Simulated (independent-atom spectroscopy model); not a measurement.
Simulated microprobe data: single-scattering Monte Carlo (8000 tracks, Dirac elastic cross sections, Joy-Luo stopping), k-ratios against notional pure-element standards, absorption on the way out, no fluorescence or Coster-Kronig feeding. H to Be give no line.

Q: At 10 keV and take-off angle 40° a compound of density 13.531 g/cm³ gives the k-ratios Bi Mα 0.638, Pt Mα 0.315. It holds only these elements. What is its simplest formula?

A: The composition follows by iterating the matrix correction: Bi₂Pt, with mass fractions Bi 68.2 %, Pt 31.8 %. The matrix corrections, mass fraction over k-ratio, are Bi 1.07, Pt 1.01; the escaping fractions of the generated X-rays are Bi 0.83, Pt 0.84.

Run: 0.31 s of CPU time on 1 thread of Intel(R) Xeon(R) Processor @ 2.60GHz (shared host), peak memory 0.87 GiB. The time includes the standards where they had not yet been cached.
